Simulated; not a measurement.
All numbers below come from DFT r2SCAN, scalar-relativistic, plane waves, PAW. Settings: cutoff 500 eV, Γ-centred meshes no coarser than 0.19 Å⁻¹ for metals and 0.3 Å⁻¹ for insulators (2π included), Gaussian smearing.

All energies are static (0 K, no zero-point motion). The comparison covers the computed candidates alone. For metals, differences of a few meV/atom aren't resolved. The magnetic state reached may not be the lowest. Magnetic atoms first started from parallel or listed moments, and other orders weren't tried. The functional can misorder magnetic and non-magnetic phases.

(1) Which is lower for MgCo₂, the cuprite or the hexagonal Laves (C14) structure, and by how much?

## Answers

(1) The hexagonal Laves (C14) structure, by 2266 meV/atom. It takes 13.2 Å³/atom against 30.9.

Run times: 4 of the runs behind this (r2SCAN cell relaxation) took 7.7 s to 10 min of wall time each, on 1 to 4 threads of various AMD EPYC, Arm Neoverse and Intel Xeon processors (where recorded). Some hosts were shared, and the program was a development build.
